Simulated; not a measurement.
## SCF questions for LaPt$_{2}$

LaPt$_{2}$ is taken as a measured crystal structure (space group Fd-3m), 6 atoms in the cell. Source: COD entry 2310886; it may be a high-temperature, high-pressure or metastable form.

```xyz
6
Lattice="0.0000 3.8870 3.8870 3.8870 0.0000 3.8870 3.8870 3.8870 0.0000" Properties=species:S:1:pos:R:3 pbc="T T T"
La    3.8870    3.8870    3.8870
La    5.8305    5.8305    5.8305
Pt    0.9718    0.9718    0.9718
Pt    0.9718    2.9152    2.9152
Pt    2.9152    2.9152    0.9718
Pt    2.9152    0.9718    2.9152
```

Atoms are numbered from 1 in the order listed.

The calculation used a development build ahead of 0.2.0, DFT, PBE, PAW, plane waves, scalar-relativistic.

| Setting | Value |
| --- | --- |
| Plane-wave cutoff | 420 eV |
| k-point mesh | 6×6×6 (Γ-centred) |
| Occupations | Fermi–Dirac smearing, 0.05 eV |
| Valence electrons | 94 |
| Spin | off |

The starting density is a sum of atomic densities corrected by a trained network, so it is already close to self-consistency.

Default run: converged in 8 iterations, with no gap on the k-mesh. The search for lower states is off, and runs that name a mixer don't switch to direct minimisation.

(1) Change to Gaussian smearing, width 0.3 eV (limit 100 iterations). Does it converge, and to what?

(2) Change to tetrahedron occupations (limit 100 iterations). Does it converge, and to what?

(3) Outcome with Fermi–Dirac width 0.0005 eV, no switch to direct minimisation (limit 100 iterations)?

(4) Rank these settings by the iterations they needed, fewest first.
A. 2 bands beyond the filled ones
B. direct minimisation
C. default SCF settings

Results:

(1) Converged in 8 iterations: free energy shifted by -7.5 meV/atom, zero-width estimate shifted by +0.5 meV/atom, pressure 5.3 GPa against 5.2.

(2) Converged in 7 iterations: free energy shifted by +1.8 meV/atom, zero-width estimate unchanged.

(3) Converged in 7 iterations: free energy shifted by +2.4 meV/atom, zero-width estimate shifted by +0.7 meV/atom, pressure 5.1 GPa against 5.2.

(4) B (5), A (7), C (8).

Cost: 6 timed runs behind this (inputs of 6 atoms) took 2.8 to 11 s of wall time each (median 3 s), on 2 threads of Arm Neoverse V2. Launch command: `dft run input.yaml --threads 2 --pin off --max-ram 5120MiB --backend cpu --events-out ev --progress --plain --runs-dir out`. The hosts were shared with other jobs, which can slow a run.
